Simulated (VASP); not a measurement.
## SrMn2P2 in VASP: the effect of Hubbard term

The system is SrMn2P2.

```
CELL_PARAMETERS angstrom
3.85173 0.00000 0.00000
-1.92586 3.33569 0.00000
0.00000 0.00000 7.12575
ATOMIC_POSITIONS crystal
Sr 0.00000 0.00000 0.00000
Mn 0.33333 0.66667 0.61223
Mn 0.66667 0.33333 0.38777
P 0.33333 0.66667 0.29406
P 0.66667 0.33333 0.70594
```

The cell is a database's computed one.

Alike in all runs:

* Program: VASP 6.6.1
* Task: single point
* Functional: PBE
* Potentials or basis: VASP PAW PBE potentials, release 64 (Sr_sv, Mn_pv, P)
* Cutoff: 520 eV
* k mesh: 6 × 6 × 3
* Occupations: fermi-dirac, width 0.05 eV
* Spin: collinear spin, ferromagnetic start
* Starting moments: [0.0, 4.0, 4.0, 0.0, 0.0] μB
* Further INCAR settings: ALGO = Fast; EDIFF = 1e-06

```csv
Hubbard term,pressure (GPa),moment (μB),largest force (eV/Å)
none,-0.2,4.17,0.03
Mn d U = 2 eV,7.2,5.95,1.01
Mn d U = 4 eV,22.0,8.73,3.09
Mn d U = 5 eV,24.7,9.01,3.44
Mn d U = 6 eV,27.2,9.30,3.75
Mn d U = 8 eV,?,?,?
```

Q: What does the run with Hubbard term Mn d U = 8 eV give?

A: Pressure 30.9 GPa; moment 9.62 μB; largest force 4.30 eV/Å.

Worked out: A parabola through the other rows of the pressure, of slope 3.44 GPa per eV there, extrapolates to 35.8 GPa, against the run's 30.9. A parabola through the other rows of the moment, of slope 0.149 μB per eV there, extrapolates to 10.09 μB, against the run's 9.62. A parabola through the other rows of the largest force, of slope 0.457 eV/Å per eV there, extrapolates to 4.92 eV/Å, against the run's 4.30.

Caveats: only a ferromagnetic start was run, and an antiferromagnetic order may lie lower in energy; the U is typed as a test and isn't derived for this compound (some runs); forces of over 1 eV/Å show positions far from the minimum, so gaps and moduli don't describe the material at rest (some runs); the pressure on the cell as given is tens of GPa (some runs).

Wall-clock times with 5 atoms in the input: PBE single point, 93 s; PBE+U single point (4 runs), 89 s to 1.7 min each. They ran on one MPI rank of AMD EPYC 9R45 (Zen 5). Launch command: `mpirun -np 1 vasp_std > vasp.out`. Each time covers all that its run computed. The hosts were shared with other jobs, which can slow a run.
